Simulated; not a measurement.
## YbS: what relativity and spin–orbit coupling change

```yaml
crystal:
  lattice:
    - [0.00000, 2.83850, 2.83850]
    - [2.83850, 0.00000, 2.83850]
    - [2.83850, 2.83850, 0.00000]
  atoms:
    - { symbol: Yb, position: [0.50000, 0.50000, 0.50000] }
    - { symbol: S, position: [0.00000, 0.00000, 0.00000] }
```

Atoms are numbered in the order listed.

The cell comes from COD entry 1538573, which wasn't checked; take it as a given geometry.

Semilocal functionals without a Hubbard term describe localised f shells poorly; where the shell is localised, the real material differs.

One fixed cell is solved with PBE by LAPW (all electrons) under different relativistic treatments. Pressure is positive in compression.

Settings: a Γ-centred 10×10×10 k mesh, Fermi–Dirac smearing of 0.08 eV, basis error target 0.25 meV/atom, no spin polarisation.

| setting | P (GPa) | gap on the k mesh (eV) |
| --- | --- | --- |
| scalar-relativistic | -2.78 | none |
| non-relativistic | ? | 1.22 |
| with spin–orbit coupling | ? | none |
| scalar-relativistic, point nuclei | -2.79 | none |
| scalar-relativistic, inner shells corrected to Dirac | -2.75 | none |

Task: Fill in "P (GPa)" for the row "non-relativistic".

Result: 6.98.

Task: Give the missing entry: row "with spin–orbit coupling", column "P (GPa)".

Result: -3.75.

Timing: 5 timed runs behind this (inputs of 2 atoms) took 20 s to 5.5 min of wall time each (median 27 s), on one thread (processor not recorded). The program was a development build.
